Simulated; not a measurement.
A plane-wave DFT run (scalar-relativistic PAW potentials unless the input names others): input and command.

```yaml
crystal:
  lattice:
    - [3.2300563402, 0.0, 0.0]
    - [-1.6150281701, 2.7973108462, 0.0]
    - [0.0, 0.0, 28.6666317632]
  atoms:
    - { symbol: O, position: [0.3333333333, 0.6666666667, 0.2616282255] }
    - { symbol: Zn, position: [0.6666666667, 0.3333333333, 0.2836475183] }
    - { symbol: O, position: [0.6666666667, 0.3333333333, 0.3525730768] }
    - { symbol: Zn, position: [0.3333333333, 0.6666666667, 0.3745923695] }
    - { symbol: O, position: [0.3333333333, 0.6666666667, 0.443517928] }
    - { symbol: Zn, position: [0.6666666667, 0.3333333333, 0.4655372208] }
    - { symbol: O, position: [0.6666666667, 0.3333333333, 0.5344627792] }
    - { symbol: Zn, position: [0.3333333333, 0.6666666667, 0.556482072] }
    - { symbol: O, position: [0.3333333333, 0.6666666667, 0.6254076305] }
    - { symbol: Zn, position: [0.6666666667, 0.3333333333, 0.6474269232] }
    - { symbol: O, position: [0.6666666667, 0.3333333333, 0.7163524817] }
    - { symbol: Zn, position: [0.3333333333, 0.6666666667, 0.7383717745] }
basis:
  ecutwfc: 500
kpoints:
  mp_grid: { grid: [9, 9, 1] }
hamiltonian:
  xc: r2scan
  hubbard: { sites: [{ species: O, l: p, u_eff: -5.0 }] }
scf:
  occupations: { method: gaussian, width: 0.05 }
  max_iter: 100
output:
  forces: true
  eigenvalues: true
  stress: true
efield:
  axis: 3
  dipole_correction: true
  ramp_width: 0.04
```

```bash
dft run input.yaml --threads 1 --pin off --max-ram 3072MiB --backend cpu --events-out ev --progress --plain --runs-dir out
```

Abridged log:
```
Basis set: ecut = 500 eV, 6531 PW (Γ), exchange–correlation on 96×96×864 points (64 copies of the dense FFT grid, shifted against one another)
Bands: 66, of which v1, the nominal top of the filled ones, is band 54 counted from 1 (53 counted from 0)
Symmetry: 6 space group operations
k-points: 12 of 81 (time reversal used)
SCF iter   1: F=—  HF=-23388.909759 eV  |F-HF|=—  |Δ(HF+E_count)|=         —  Δρ=1.05e-1  dr2=4.55e1  dr2_τ=2.35e0  ethr=3.10e-3  p= 0.000 e·Å  D=-1.22e-7 V/Å  ΔV_dip=0.00 eV  dr2_dipole=1.77e1  V_vac-E_F(+/−)=7.55/7.55 eV  ⟨swp⟩=7.7  Hψ=3589  notcnv=0  defer=7
efield: sawtooth ramp at fractional position 0.9800 (placed from the atoms, in the widest stretch of the axis that holds none; the zero of the levels goes with the place), width 0.0400; the density the first Hamiltonian is built on has a dipole p =  0.000 e·Å; the dipole correction subtracts the counter field D = -1.22e-7 V/Å, which shifts the + side's vacuum level by +0.00 eV against the − side's; the planar-averaged density in the ramp window peaks in size at 5.6e-7 e/Å³
SCF iter   2: F=—  HF=-23430.818772 eV  |F-HF|=—  |Δ(HF+E_count)|=    4.19e1  Δρ=2.53e-1  dr2=4.99e3  dr2_τ=1.20e1  ethr=3.10e-3  p=0.877 e·Å  D=6.12e-1 V/Å  ΔV_dip=-17.56 eV  dr2_dipole=6.38e3  V_vac-E_F(+/−)=-5.71/11.85 eV  ⟨swp⟩=11.1  Hψ=3334  notcnv=0  defer=80  recentre
SCF iter   3: F=—  HF=-23385.295347 eV  |F-HF|=—  |Δ(HF+E_count)|=    4.55e1  Δρ=8.80e-2  dr2=3.65e1  dr2_τ=2.66e-1  ethr=3.10e-3  p=0.012 e·Å  D=8.64e-3 V/Å  ΔV_dip=-0.25 eV  dr2_dipole=1.70e1  V_vac-E_F(+/−)=7.26/7.50 eV  ⟨swp⟩=6.5  Hψ=2628  notcnv=0  defer=67
SCF iter   4: F=—  HF=-23382.141387 eV  |F-HF|=—  |Δ(HF+E_count)|=    3.15e0  Δρ=7.27e-2  dr2=2.84e1  dr2_τ=1.96e-1  ethr=3.10e-3  p=0.019 e·Å  D=1.33e-2 V/Å  ΔV_dip=-0.38 eV  dr2_dipole=1.59e1  V_vac-E_F(+/−)=7.44/7.83 eV  ⟨swp⟩=2.4  Hψ=1070  notcnv=0  defer=79
SCF iter   5: F=—  HF=-23376.805189 eV  |F-HF|=—  |Δ(HF+E_count)|=    5.34e0  Δρ=2.50e-2  dr2=2.37e0  dr2_τ=6.71e-2  ethr=3.10e-3  p=0.034 e·Å  D=2.40e-2 V/Å  ΔV_dip=-0.69 eV  dr2_dipole=4.83e-2  V_vac-E_F(+/−)=6.81/7.55 eV  ⟨swp⟩=3.9  Hψ=1705  notcnv=0  defer=68
SCF iter   6: F=—  HF=-23377.631451 eV  |F-HF|=—  |Δ(HF+E_count)|=   8.26e-1  Δρ=5.64e-2  dr2=1.22e2  dr2_τ=4.46e-1  ethr=2.20e-3  p=0.172 e·Å  D=1.20e-1 V/Å  ΔV_dip=-3.44 eV  dr2_dipole=1.26e2  V_vac-E_F(+/−)=4.04/7.52 eV  ⟨swp⟩=3.9  Hψ=1321  notcnv=0  defer=59  recentre
SCF iter   7: F=—  HF=-23376.414990 eV  |F-HF|=—  |Δ(HF+E_count)|=    1.22e0  Δρ=1.95e-2  dr2=9.22e0  dr2_τ=4.64e-2  ethr=2.20e-3  p=0.153 e·Å  D=1.07e-1 V/Å  ΔV_dip=-3.06 eV  dr2_dipole=8.65e0  V_vac-E_F(+/−)=4.57/7.65 eV  ⟨swp⟩=3.1  Hψ=1008  notcnv=0  defer=59
SCF iter   8: F=—  HF=-23376.261198 eV  |F-HF|=—  |Δ(HF+E_count)|=   1.54e-1  Δρ=1.18e-2  dr2=3.44e0  dr2_τ=1.76e-2  ethr=2.20e-3  p=0.211 e·Å  D=1.47e-1 V/Å  ΔV_dip=-4.23 eV  dr2_dipole=3.38e0  V_vac-E_F(+/−)=3.38/7.60 eV  ⟨swp⟩=2.2  Hψ=958  notcnv=0  defer=54
   ...
SCF iter  29: F=—  HF=-23376.202174 eV  |F-HF|=—  |Δ(HF+E_count)|=   1.28e-5  Δρ=6.67e-5  dr2=3.21e-6  dr2_τ=1.52e-6  ethr=1.27e-8  p=0.164 e·Å  D=1.15e-1 V/Å  ΔV_dip=-3.29 eV  dr2_dipole=1.26e-7  V_vac-E_F(+/−)=3.64/6.93 eV  ⟨swp⟩=2.0  Hψ=800  notcnv=0  defer=58
SCF iter  30: F=—  HF=-23376.202193 eV  |F-HF|=—  |Δ(HF+E_count)|=   1.84e-5  Δρ=3.71e-5  dr2=3.04e-6  dr2_τ=4.37e-7  ethr=2.97e-9  p=0.164 e·Å  D=1.15e-1 V/Å  ΔV_dip=-3.29 eV  dr2_dipole=6.32e-7  V_vac-E_F(+/−)=3.64/6.93 eV  ⟨swp⟩=2.2  Hψ=1354  notcnv=0  defer=58
SCF iter  31: F=—  HF=-23376.202197 eV  |F-HF|=—  |Δ(HF+E_count)|=   4.80e-6  Δρ=2.15e-5  dr2=8.50e-7  dr2_τ=1.87e-7  ethr=2.82e-9  p=0.164 e·Å  D=1.15e-1 V/Å  ΔV_dip=-3.29 eV  dr2_dipole=3.90e-8  V_vac-E_F(+/−)=3.64/6.93 eV  ⟨swp⟩=2.1  Hψ=1324  notcnv=0  defer=58
SCF iter  32: F=—  HF=-23376.202199 eV  |F-HF|=—  |Δ(HF+E_count)|=   1.81e-6  Δρ=1.81e-5  dr2=3.94e-7  dr2_τ=9.61e-8  ethr=7.87e-10  p=0.164 e·Å  D=1.15e-1 V/Å  ΔV_dip=-3.29 eV  dr2_dipole=4.32e-8  V_vac-E_F(+/−)=3.64/6.93 eV  ⟨swp⟩=2.0  Hψ=1220  notcnv=0  defer=58
SCF iter  33: F=—  HF=-23376.202200 eV  |F-HF|=—  |Δ(HF+E_count)|=   6.15e-7  Δρ=1.28e-5  dr2=2.80e-7  dr2_τ=6.24e-8  ethr=3.65e-10  p=0.164 e·Å  D=1.15e-1 V/Å  ΔV_dip=-3.29 eV  dr2_dipole=7.21e-10  V_vac-E_F(+/−)=3.64/6.93 eV  ⟨swp⟩=2.2  Hψ=1038  notcnv=0  defer=58
SCF iter  34: F=—  HF=-23376.202200 eV  |F-HF|=—  |Δ(HF+E_count)|=   4.63e-7  Δρ=8.93e-6  dr2=1.39e-7  dr2_τ=2.58e-8  ethr=2.60e-10  p=0.164 e·Å  D=1.15e-1 V/Å  ΔV_dip=-3.29 eV  dr2_dipole=2.20e-8  V_vac-E_F(+/−)=3.64/6.93 eV  ⟨swp⟩=2.2  Hψ=878  notcnv=0  defer=58
SCF iter  35: F=—  HF=-23376.202201 eV  |F-HF|=—  |Δ(HF+E_count)|=   3.68e-7  Δρ=6.82e-6  dr2=1.78e-7  dr2_τ=1.19e-8  ethr=9.26e-11  p=0.164 e·Å  D=1.15e-1 V/Å  ΔV_dip=-3.29 eV  dr2_dipole=8.27e-8  V_vac-E_F(+/−)=3.64/6.93 eV  ⟨swp⟩=18.2  Hψ=4700  notcnv=0
SCF iter  36: F=-23376.202201 eV  HF=-23376.202201 eV  |F-HF|=1.60e-7  |Δ(HF+E_count)|=   1.98e-7  Δρ=5.71e-6  dr2=7.42e-8  dr2_τ=6.99e-9  ethr=9.26e-11  p=0.164 e·Å  D=1.15e-1 V/Å  ΔV_dip=-3.29 eV  dr2_dipole=5.86e-9  V_vac-E_F(+/−)=3.64/6.93 eV  ⟨swp⟩=5.6  Hψ=3203  notcnv=0
SCF 1 converged in 36 iterations: F = -23376.202201 eV  dr2 = 7.42e-8
SCF converged after 36 iterations
Free energy (F): -23376.202201 eV
Harris-Foulkes:  -23376.202201 eV  (|F-HF|=1.60e-7)
Internal energy: -23376.193511 eV  (E = F + TS)
E sigma→0 (E₀):  -23376.197856 eV
Entropy (-TS):   -0.008690 eV (-0.724 meV/atom)
Fermi energy:    2.308930 eV
Dipole field:    D = 0.114668 V/Å  (p = 0.164138 e·Å, saw-weighted, corrected)
Work function:   Φ+ = 3.6386 eV   Φ− = 6.9258 eV
Levels:          The Fermi level and band energies are counted from a zero that moves with the ramp; work functions are not
--- Forces (eV/Å), atoms counted from 1 ---
  atom   1  O      0.00000000     0.00000000     0.58426715
  atom   2  Zn     0.00000000     0.00000000    -1.10450432
  atom   3  O      0.00000000     0.00000000     0.43509553
  atom   4  Zn     0.00000000     0.00000000    -0.34635856
  atom   5  O      0.00000000     0.00000000     0.24597509
  atom   6  Zn     0.00000000     0.00000000    -0.25484424
  atom   7  O      0.00000000     0.00000000     0.26982313
  atom   8  Zn     0.00000000     0.00000000    -0.32312289
  atom   9  O      0.00000000     0.00000000     0.34334628
  atom  10  Zn     0.00000000     0.00000000    -0.52773336
  atom  11  O      0.00000000     0.00000000     0.80197477
  atom  12  Zn     0.00000000     0.00000000    -0.12369544
--- Stress (GPa, compression-positive) ---
        1.634694       0.000000       0.000000
        0.000000       1.634694       0.000000
        0.000000       0.000000       3.089583
  P = ⅓ Tr σ = 2.1197 GPa (21.197 kbar)
Occupation matrices written to <dir>
```

**Question.** What should be changed?

**Answer.** The fault is an enormous or negative U (hamiltonian.hubbard: not typed → {"sites": [{"species": "O", "l": "p", "u_eff": -5.0}]}, the first being the value of the sound run). Setting it back cures it. The run converged all the same, with an energy at zero smearing 766 meV/atom below the reference's (the Hamiltonian itself differs), pressure 2.12 GPa (averaged over a cell that holds vacuum), largest force 1.105 eV/Å, no gap on the mesh, so convergence alone doesn't show that an input is right. A reference run from the same start on usual settings converged with pressure -0.84 GPa (averaged over a cell that holds vacuum), largest force 1.569 eV/Å, no gap on the mesh.